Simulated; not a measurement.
Set up this calculation, as the native input.

```yaml
Task: single point
Functional: PBEsol
Potentials_or_basis: built-in PAW
Cutoff: "420 eV (not typed: the program's choice for these potentials)"
k_mesh: 5 × 5 × 5
Occupations: fermi-dirac, width 0.05 eV
Spin: no spin polarisation
```

Crystal: IrO2.

```
Ir O
1.0
     4.90337    0.00000    0.00000
     0.00000    4.90337    0.00000
     0.00000    0.00000    4.90337
Ir O
4 8
Direct
  0.00000 0.00000 0.00000
  0.00000 0.50000 0.50000
  0.50000 0.00000 0.50000
  0.50000 0.50000 0.00000
  0.34987 0.34987 0.34987
  0.65013 0.84987 0.15013
  0.15013 0.65013 0.84987
  0.84987 0.15013 0.65013
  0.65013 0.65013 0.65013
  0.34987 0.15013 0.84987
  0.84987 0.34987 0.15013
  0.15013 0.84987 0.34987
```

Measurements of this composition are mostly on another form, of space group No. 136.

The input as run:

input.yaml

```yaml
crystal:
  lattice:
    - [4.9033745779, 0.0, 0.0]
    - [0.0, 4.9033745779, 0.0]
    - [0.0, 0.0, 4.9033745779]
  atoms:
    - { symbol: Ir, position: [0.0, 0.0, 0.0] }
    - { symbol: Ir, position: [0.0, 0.5, 0.5] }
    - { symbol: Ir, position: [0.5, 0.0, 0.5] }
    - { symbol: Ir, position: [0.5, 0.5, 0.0] }
    - { symbol: O, position: [0.34986536, 0.34986536, 0.34986536] }
    - { symbol: O, position: [0.65013464, 0.84986536, 0.15013464] }
    - { symbol: O, position: [0.15013464, 0.65013464, 0.84986536] }
    - { symbol: O, position: [0.84986536, 0.15013464, 0.65013464] }
    - { symbol: O, position: [0.65013464, 0.65013464, 0.65013464] }
    - { symbol: O, position: [0.34986536, 0.15013464, 0.84986536] }
    - { symbol: O, position: [0.84986536, 0.34986536, 0.15013464] }
    - { symbol: O, position: [0.15013464, 0.84986536, 0.34986536] }
hamiltonian:
  xc: pbesol
  pseudopotentials: { kind: paw }
kpoints:
  mp_grid: { grid: [5, 5, 5] }
scf:
  occupations: { method: fermi_dirac, width: 0.05 }
output:
  forces: true
  stress: true
  eigenvalues: true
```

Potentials or basis: built-in PAW.

Command:

```console
$ dft run input.yaml --threads 4 --pin off --max-ram 11264MiB --backend cpu --events-out ev --progress --plain --runs-dir out
```

Results of the run:

```json
{
 "Pressure": "-8.0 GPa",
 "Largest force": "0.074 eV/Å",
 "Band gap on the k mesh": "none (metal or under the smearing width)"
}
```

Caveat: the pressure holds a Pulay correction of +0.9 GPa for the finite cutoff; the PAW data sets come from PBE, with cores solved anew for the run's functional, which leaves a small shift of forces and pressure.

Wall time 1.9 s on 4 threads of Arm Neoverse V1, on a shared host, peak memory 0.5 GiB.
